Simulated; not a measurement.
# BaHI (P4/nmm): the band gap by level of theory

All numbers come from an electronic-structure code. Non-magnetic throughout; all numbers are computed.

The cell is a 6-atom cell of BaHI started from a crystallographic database with hydrogen sites as listed; cell and atoms were relaxed with r2SCAN. It is tetragonal, P4/nmm (No. 129); a = 4.740 Å, c = 7.824 Å in the conventional setting, 29.29 Å³ an atom. Ba is surrounded by 4 H at 2.73 Å and 6 I at 3.60–4.00 Å; H is surrounded by 4 Ba at 2.73 Å and 4 I at 3.56 Å; I is surrounded by 4 H at 3.56 Å and 6 Ba at 3.60–4.00 Å.

```cif
data_structure
_symmetry_space_group_name_H-M 'P4/nmm:1'
_symmetry_Int_Tables_number 129
_cell_length_a 4.7398
_cell_length_b 4.7398
_cell_length_c 7.8238
_cell_angle_alpha 90.000
_cell_angle_beta 90.000
_cell_angle_gamma 90.000
_cell_volume 175.77
loop_
_atom_site_label
_atom_site_type_symbol
_atom_site_symmetry_multiplicity
_atom_site_Wyckoff_symbol
_atom_site_fract_x
_atom_site_fract_y
_atom_site_fract_z
_atom_site_occupancy
Ba1 Ba 2 c 0.00000 0.50000 0.17212 1
H1 H 2 a 0.00000 0.00000 0.00000 1
I1 I 2 c 0.00000 0.50000 0.66036 1
```

Relaxed lattice by functional, symmetry kept:
```tsv
functional	k mesh	a (Å)	c (Å)	volume (Å³/atom)
PBE	6×6×4	4.737	7.899	29.54
r2SCAN	6×6×4	4.740	7.824	29.29
PBEsol	6×6×4	4.668	7.544	27.40
LDA	6×6×4	4.621	7.398	26.33
```

On this one geometry the levels give:
```
   level  k mesh  gap (eV)    kind  edges  least direct gap (eV)
     LDA   6×6×4      2.57  direct      Z                   2.57
     PBE   6×6×4      2.77  direct      Z                   2.77
 PBE+SOC   6×6×4      2.66  direct      Z                   2.66
  r2SCAN   6×6×4      3.19  direct      Z                   3.19
 r2SCANh   4×4×2      3.75  direct      Z                   3.75
   HSE06   4×4×2      3.66  direct      Z                   3.66
DDH-PBE0   4×4×2      4.18  direct      Z                   4.18
    PBE0   4×4×2      4.36  direct      Z                   4.36
```
PBE: smearing of 0.02 eV; the others have fixed occupations.
Wave cutoffs: 420 eV, 500 eV (r2SCAN, r2SCANh).

HSE06 gives a direct gap of 3.66 eV at Z. Spin-orbit coupling changes the PBE gap by -0.11 eV, to 2.66 eV.

r2SCAN covers 46 % of the step from PBE to HSE06. Spin-orbit coupling moves the least or the direct gap by up to 0.11 eV, so it has to be included where a tenth of an eV counts. Among these functionals the gap stays direct.

r2SCAN (ground state on 4×4×4): ε∞: 4.15 along x and y, 4.13 along z. Born charges, averaged over directions: Ba +2.48, H -1.14, I -1.34 e. The program notes that the ground state's band table doesn't vouch for all the bands that the response reads. PBE (ground state on 4×4×4): The electronic dielectric tensor ε∞ is 4.48 in all directions. Born charges, averaged over directions: Ba +2.50, H -1.13, I -1.37 e. The program notes that the ground state's band table doesn't vouch for all the bands that the response reads.

Only the levels marked +SOC include spin-orbit coupling.

The meshes of the hybrids are coarse, so their gaps aren't converged to the digits shown.

Timing: 14 timed runs behind this (inputs of 6 atoms) needed 4.8 to 41 s of wall time each (median 24 s), on 2 threads of AMD EPYC 7R13 (Zen 3), plus one NVIDIA H100 GPU for 7 of the runs. Of these: LDA single point, 4.8 s on 2 threads; r2SCAN single point, 9.2 s on 2 threads; LDA relaxation, 23 s on 2 threads; PBE0 single point, 26 s on one NVIDIA H100 GPU, with 2 threads; HSE06 single point, 31 s on one NVIDIA H100 GPU, with 2 threads; r2SCAN relaxation, 41 s on 2 threads. Launch command of the longest: `dft run input.yaml --threads 2 --pin off --max-ram 20275MiB --backend cpu --events-out ev --progress --plain --runs-dir out`. The times give a sense of scale, and aren't a controlled comparison. The hosts were shared with other jobs. The program was a development build.
